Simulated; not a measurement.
**Structures of ZrSiRu: which is lowest?**

Plane-wave DFT with scalar-relativistic PAW potentials, cutoff 420 eV, Γ-centred meshes chosen by cell and gap, Gaussian smearing with energies taken to zero width. Every cell was relaxed (cell and atoms) in a run of its own, within the symmetry of its start. Functional: PBE.

Relaxed structures (starts from databases or built by putting these elements on another compound's sites):
A. P-62m, 9 atoms in the computed cell, a = 6.699 Å, c = 3.715 Å; sites (symmetry × multiplicity) Zr m2m × 3, Si -6.. × 2 + -62m × 1, Ru m2m × 3; start: database
B. P6_3/mmc, 6 atoms in the computed cell, a = 4.293 Å, c = 6.129 Å; sites (symmetry × multiplicity) Zr -3m. × 2, Si -6m2 × 2, Ru -6m2 × 2; start: built

Question: Rank them by energy. Could pressure change the order?

Answer:
| structure | group | E − E(lowest) (meV/atom) | V (Å³/atom) | gap on mesh (eV) |
| --- | --- | --- | --- | --- |
| A | P-62m | 0.0 | 16.04 | 0.00 |
| B | P6_3/mmc | 267 | 16.31 | 0.00 |

A is lowest, 267 meV/atom under B. The lowest is also the densest of these, so pressure wouldn't bring one of the others in at first order. Other structures may lie lower than all of these, and vibrations aren't counted.

Of two timed runs behind this (PBE cell relaxation; inputs of 6 to 9 atoms), the shorter needed 94 s of wall time and the longer 2.5 min, on one thread of Arm Neoverse V2. Launch command: `dft run input.yaml --threads 1 --pin off --max-ram 2560MiB --backend cpu --events-out ev --progress --plain --runs-dir out`. The hosts were shared with other jobs. The program was a development build.
